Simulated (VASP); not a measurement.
Crystal: BaSn2.

```
Ba Sn
1.0
     4.65200    0.00000    0.00000
    -2.32600    4.02875    0.00000
     0.00000    0.00000    5.54600
Ba Sn
1 2
Cartesian
  0.0000 0.0000 2.7730
  2.3260 1.3429 4.9744
  0.0000 2.6858 0.5716
```

| Quantity | Value |
| --- | --- |
| Program | VASP 6.6.1 |
| Task | relaxation of cell and atoms |
| Functional | PBE |
| Potentials or basis | VASP PAW PBE potentials, release 64 (Ba_sv, Sn) |
| Cutoff | 300 eV |
| k mesh | 5 × 5 × 4 |
| Occupations | methfessel-paxton, width 0.1 eV |
| Spin | no spin polarisation |

At the start: pressure 2.4 GPa; volume 34.65 Å³/atom.

Question: How do energy, volume and symmetry change on relaxing?

Answer: Over 6 steps the energy falls by 16.5 meV/atom and the volume is 36.73 Å³/atom (+6.0 %); space group P-3m1 (No. 164, to 0.05 Å).

Step by step:
```tsv
step	energy change (eV)	largest force (eV/Å)	pressure (GPa)	volume (Å³)
1	0.0000	0.0685	2.41	103.94
2	-0.0460	0.0356	-0.52	111.98
3	-0.0486	0.0163	-0.02	110.36
4	-0.0486	0.0180	-0.06	110.49
5	-0.0490	0.0118	-0.06	110.42
6	-0.0495	0.0037	-0.03	110.20
```

Final structure:
```yaml
crystal:
  lattice:
    - [4.77886, 0.00000, 0.00000]
    - [-2.38943, 4.13861, 0.00000]
    - [0.00000, 0.00000, 5.57198]
  atoms:
    - { symbol: Ba, position: [0.00000, 0.00000, 0.50000] }
    - { symbol: Sn, position: [0.66667, 0.33333, 0.89696] }
    - { symbol: Sn, position: [0.33333, 0.66667, 0.10304] }
```

Time and hardware: the PBE cell relaxation behind this (3 atoms in its input) took 22 s of wall time on one MPI rank of Intel Xeon 6975P-C (Granite Rapids). The command was `mpirun -np 1 vasp_std > vasp.out`. The host was shared with other jobs, which can slow a run.
